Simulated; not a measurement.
Theory: DFT PBE, scalar-relativistic, plane waves, PAW.

Cutoff 420 eV; k points 10×10×10 on the computed 4-atom cell (Γ-centred); Gaussian smearing, width 0.10 eV; no spin polarisation.

Structure with the computed forces (eV/Å) in the last three columns:

```xyz
4
Lattice="0.0000 3.1192 3.1192 2.8392 0.0000 3.1192 2.8392 3.1192 0.0000" Properties=species:S:1:pos:R:3:forces:R:3 pbc="T T T" pressure_GPa=3.92
Li    2.7479    3.1192    3.1192    0.3170    0.0000    0.0000
Li    4.1675    4.6787    4.6787    0.3170    0.0000    0.0000
Si    1.5109    1.5596    1.5596   -0.3170    0.0000    0.0000
Si    0.0913    0.0000    0.0000   -0.3170    0.0000    0.0000
```

Stress tensor (GPa, compression positive):

```
0.43 0.00 0.00
0.00 5.67 0.00
0.00 0.00 5.67
```

Time and hardware: the PBE single point behind this (4 atoms in its input) took 5.6 s of wall time on one thread (processor not recorded). The program was a development build.
